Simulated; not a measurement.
MnFeAs, several self-consistent solutions

```xyz
6
Lattice="3.7429 0.0000 0.0000 0.0000 3.7429 0.0000 0.0000 0.0000 5.9947" Properties=species:S:1:pos:R:3 pbc="T T T"
Mn    0.0000    1.8715    1.9741
Mn    1.8715    0.0000    4.0206
Fe    0.0000    0.0000    0.0000
Fe    1.8715    1.8715    0.0000
As    0.0000    1.8715    4.4720
As    1.8715    0.0000    1.5227
```

All energies were calculated with an electronic-structure code (PBE; 420 eV; 8×8×5 Γ-centred mesh; fermi-dirac occupations of width 0.050 eV). The atoms are fixed and numbered as listed; spin is collinear, without spin-orbit coupling.

The cycle has several fixed points for this cell. Moments (μB):

| state | Mn1 | Mn2 | Fe3 | Fe4 | other atoms together | size of the net moment a cell |
| --- | --- | --- | --- | --- | --- | --- |
| A | 3.31 | -3.23 | 0.94 | 0.94 | -0.04 | 1.91 |
| B | 3.34 | 3.34 | -1.21 | -1.21 | -0.03 | 4.47 |
| C | 3.21 | 3.21 | 0.88 | 0.88 | -0.14 | 8.24 |
| D | 0.00 | 0.00 | 0.00 | 0.00 | 0.00 | 0.00 |

Site moments are taken in small spheres that don't touch (radius about 0.4 of the atom's shortest bond), so those of the magnetic atoms read low, and they needn't add up to the net moment. State D was run without spin polarisation.

Q: Rank the states by energy at zero smearing.

A: State A (antiparallel, not compensated) comes first by a margin too small to trust; B (antiparallel, not compensated) lies 1.0 meV above it, C (parallel moments) lies 13.7 meV above it, D (without moments) lies 279 meV above it, all counted an atom of the cell. The two lowest differ by only 1.4 meV for each atom with a column above, which mesh or functional could overturn.

Q: How much does the cell gain by forming moments?

A: 279 meV an atom of the cell against state D, which has none. In a metal like this the level decides whether moments form at all, so this is no ordering energy.

Of 5 runs begun from atoms with typed moments, each in a different pattern, 2 ended in state A: one start isn't enough to call a state the ground state.

The cell is that of a Crystallography Open Database entry, unchanged.

Caveats: only orders that fit this cell and collinear spins were tried, so the true order may need a larger cell or canted moments; atoms and cell are not relaxed, and each state would relax in its own way; the k mesh is coarse, so differences of a few meV are uncertain where a state is a metal; one start a pattern, so a lower state of the same pattern may exist; the nearest magnetic pairs stand parallel in every state found, so their coupling isn't measured; the nearest magnetic atoms form triangles, which frustrates antiparallel coupling, so the true order may be non-collinear or need another cell.
